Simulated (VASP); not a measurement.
# AlAs: single point with PBE

AlAs:

```
Al As
1.0
     4.00239    0.00000    0.00000
    -2.00120    3.46617    0.00000
     0.00000    0.00000    6.57780
Al As
2 2
Direct
  0.33333 0.66667 0.00068
  0.66667 0.33333 0.50068
  0.33333 0.66667 0.34491
  0.66667 0.33333 0.84491
```

Measurements of this composition are mostly on another form, of space group No. 216.

The cell isn't the ideal one: all As atoms moved -0.200 Å, as atom 3 along Cartesian [0 0 1].

```yaml
Program: VASP 6.6.1
Task: single point
Functional: PBE
Potentials_or_basis: VASP PAW PBE potentials, release 64 (Al, As)
Cutoff: 520 eV
k_mesh: 9 × 9 × 4
Occupations: gaussian, width 0.05 eV
Spin: no spin polarisation
```

* Pressure: 3.5 GPa
* Largest force: 2.493 eV/Å
* Band gap on the k mesh: 1.39 eV, indirect (least direct gap 1.70 eV)

Forces on the atoms (eV/Å):
```
Al   0.000  0.000 -2.493
Al   0.000  0.000 -2.493
As   0.000  0.000  2.493
As   0.000  0.000  2.493
```

Stress tensor (GPa, compression positive):
```
-0.82  0.00  0.00
 0.00 -0.82  0.00
 0.00  0.00 12.12
```

Levels at points of the mesh, in eV from the valence-band top:
```tsv
k point	band 4	band 5	band 6	band 7	band 8	band 9	band 10	band 11	band 12	band 13
(0.00, 0.00, 0.00)	-1.10	-1.10	-1.07	0.00	0.00	1.70	1.81	3.66	3.66	4.56
(0.00, 0.00, 0.50)	-4.23	-0.62	-0.62	-0.62	-0.62	2.56	2.56	4.36	4.36	4.36
```

It took 39 s on 1 thread of Intel(R) Xeon(R) Platinum 8488C (Sapphire Rapids), on a shared host, peak memory 0.22 GiB.

Caveat: an odd mesh through Γ misses points on the zone boundary, where band edges often lie; forces of over 1 eV/Å show positions far from the minimum, so gaps and moduli don't describe the material at rest.
